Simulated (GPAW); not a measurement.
HfN:

```
Hf N
1.0
     3.13391    0.00000    0.00000
    -1.56695    2.71404    0.00000
     0.00000    0.00000    5.41677
Hf N
2 2
Cartesian
  0.0000 1.8094 1.3542
  1.5670 0.9047 4.0626
  0.0000 0.0000 2.7084
  0.0000 0.0000 0.0000
```

The cell comes from a database or a generator and needn't be the stable form of this composition.

| Quantity | Value |
| --- | --- |
| Program | GPAW 26.7.0 |
| Task | relaxation of cell and atoms |
| Functional | PBEsol |
| Dispersion | D4 |
| Potentials or basis | PAW data sets generated in the run's folder for this functional |
| Cutoff | 800 eV |
| Basis | pw |
| k mesh | 7 × 7 × 4 |
| Occupations | fermi-dirac, width 0.05 eV |
| Spin | no spin polarisation |

At the start: pressure -4.6 GPa; volume 11.52 Å³/atom.

Q: Where does the relaxation end?

A: Over 3 steps the energy falls by 2.0 meV/atom and the volume is 11.33 Å³/atom (-1.6 %); space group P6_3/mmc (No. 194, to 0.05 Å).

The path:
| step | energy change (eV) | largest force (eV/Å) | pressure (GPa) | volume (Å³) |
| --- | --- | --- | --- | --- |
| 1 | 0.0000 | 0.0000 | -4.55 | 46.07 |
| 2 | -0.0036 | 0.0000 | -3.60 | 45.91 |
| 3 | -0.0081 | 0.0000 | 0.09 | 45.32 |

Final structure:
```
Hf N
1.0
     3.11820    0.00000    0.00000
    -1.55910    2.70044    0.00000
     0.00000    0.00000    5.38181
Hf N
2 2
Direct
  0.33333 0.66667 0.25000
  0.66667 0.33333 0.75000
  0.00000 0.00000 0.50000
  0.00000 0.00000 0.00000
```

Caveat: the real-space grid changes only in steps as the cell moves; pairwise dispersion overbinds metals, which lowers pressure and volume.

Run time: the PBEsol+D4 cell relaxation behind this (4 atoms in its input) took 3.3 min of wall time on one thread of Arm Neoverse V2. The host was shared with other jobs.
